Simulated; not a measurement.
# Ta2Se (P4/nmm): equation of state

One table from this session's results is given with a row withheld; the runs are named, their logs left out.

Method: DFT PBE, scalar-relativistic, plane waves, PAW.

The runs add the D3(BJ) dispersion term to the functional named.

**Starting point**

The structure is tetragonal, space group P4/nmm (No. 129). Conventional cell: a = 3.362 Å, b = 3.362 Å, c = 9.640 Å, α = 90.00°, β = 90.00°, γ = 90.00°. Around Ta (site symmetry 4mm) lie 4 Se at 2.66 Å and 4 Ta at 2.89 Å. Ta (site symmetry 4mm) is surrounded by 9 Ta at 2.82 to 3.15 Å and 1 Se at 2.84 Å. Around Se (site symmetry 4mm) lie 5 Ta at 2.66 to 2.84 Å.

Structure file:

```
Ta Se
1.0
     3.36244    0.00000    0.00000
     0.00000    3.36244    0.00000
     0.00000    0.00000    9.64002
Ta Se
4 2
Direct
  0.50000 0.00000 0.75131
  0.00000 0.50000 0.24869
  0.50000 0.00000 0.07846
  0.00000 0.50000 0.92154
  0.50000 0.00000 0.37278
  0.00000 0.50000 0.62722
```

An earlier run at PBE left this cell at 18.165 Å³/atom and -0.01 GPa (12×12×4 mesh).

Volume factors to run: 0.980, 1.020, 0.960, 1.040.

The first run:

Input file input.yaml:

```yaml
crystal:
  lattice:
    - [3.3398768417, 0.0, 0.0]
    - [0.0, 3.3398768417, 0.0]
    - [0.0, 0.0, 9.5753190081]
  atoms:
    - { symbol: Ta, position: [0.5, 0.0, 0.7513125112] }
    - { symbol: Ta, position: [0.0, 0.5, 0.2486874888] }
    - { symbol: Ta, position: [0.5, 0.0, 0.07845729] }
    - { symbol: Ta, position: [0.0, 0.5, 0.92154271] }
    - { symbol: Se, position: [0.5, 0.0, 0.3727792289] }
    - { symbol: Se, position: [0.0, 0.5, 0.6272207711] }
basis:
  ecutwfc: 420
  ecutrho_ratio: 4
kpoints:
  mp_grid: { grid: [12, 12, 4] }
hamiltonian:
  xc: pbe
  dispersion: d3bj
scf:
  occupations: { method: gaussian, width: 0.05 }
output:
  forces: true
  stress: true
  eigenvalues: true
relax:
  f_tol: 0.01
  max_steps: 40
  cell: { stress_tol: 0.1, fix: [volume] }
```

Launch:

```sh
$ dft run input.yaml --threads 2 --pin off --max-ram 5120MiB --backend cpu --events-out ev --progress --plain --runs-dir out
```

Steps of the session up to this table: Volume × 0.980; At 1.020 of the relaxed volume; At 0.960 of the relaxed volume; At 1.040 of the relaxed volume.

One of the session's tables, all rows but one given; the rest of the session is left out.

It belongs to the step «Energy and pressure against volume». 

| volume (Å³/atom) | energy (meV/atom) | pressure (GPa) |
| --- | --- | --- |
| 17.438 | 8.17 | 3.90 |
| 17.802 | 1.93 | 1.69 |
| 18.165 | 0.00 | -0.01 |
| 18.528 | ? | ? |
| 18.892 | 6.49 | -2.59 |

**Question.** Estimate the row for volume (Å³/atom) = 18.528.

Worked estimate for «energy (meV/atom)». A straight line through the neighbours (18.165, 0.00) and (18.892, 6.49) gives 0.00 + (6.49 − 0.00) × (18.528 − 18.165) / (18.892 − 18.165) = 3.24; a parabola fitted to 3 rows on both sides gives 1.51.

The run gave: energy (meV/atom): 1.80; pressure (GPa): -1.48. In «energy (meV/atom)» the line misses by +1.44 and the parabola by -0.29.

Wall times with 6 atoms in the input, where recorded: PBE+D3(BJ) fixed-volume relaxation (4 runs), 3.2 to 3.3 min each; PBE+D3(BJ) single point, 4.5 min. They ran on 2 threads of AMD EPYC (Zen 3). Each time covers all that its run computed. The hosts were shared with other jobs. The program was a development build.
